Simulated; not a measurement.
AlAsO4: do energies and stresses tell the same story?

Method: DFT r2SCAN, scalar-relativistic, plane waves, PAW.

Plane waves to 500 eV, a k mesh through Γ of 6×6×6 on the computed 6-atom cell and Gaussian smearing (0.02 eV); no spin polarisation.

Relaxed cell: I-4, a = 5.086 Å, b = 5.086 Å, c = 7.557 Å, α = 90.00°, β = 90.00°, γ = 90.00°, 6 atoms in the primitive cell. Whether it is the stable form of this composition wasn't checked.

Energies at zero smearing and pressures from the stress tensor, at volumes with shape and atoms relaxed:
```
V (Å³/atom) E − E(first) (meV/atom) P (GPa)
     15.309                     0.00     1.47
     15.797                    -3.32     0.70
     16.286                    -4.41    -0.01
     16.774                    -3.47    -0.60
     17.263                    -0.69    -1.19
```

**Question.** Check P = −dE/dV between neighbouring volumes, and get the bulk modulus from the pressures alone.

**Answer.** With 1 eV/Å³ = 160.2 GPa:
```tsv
middle V (Å³/atom)	−ΔE/ΔV (GPa)	mean P (GPa)
15.553	1.088	1.086
16.041	0.357	0.346
16.530	-0.306	-0.308
17.019	-0.913	-0.897
```

The two differ by 0.02 GPa at most. The mean of two end pressures misses the average over a step by about ΔV² P″/12, up to 0.01 GPa here; with that taken off 0.02 GPa remains. Around V = 16.286 Å³/atom, the two neighbours give B = −V ΔP/ΔV = 16.286 × 1.31 / 0.977 = 21.8 GPa, against B0 = 22.1 GPa from the Birch–Murnaghan fit of the energies.

Cost: 6 runs of about 12 core-minutes in all, on Arm Neoverse V2 (shared hosts).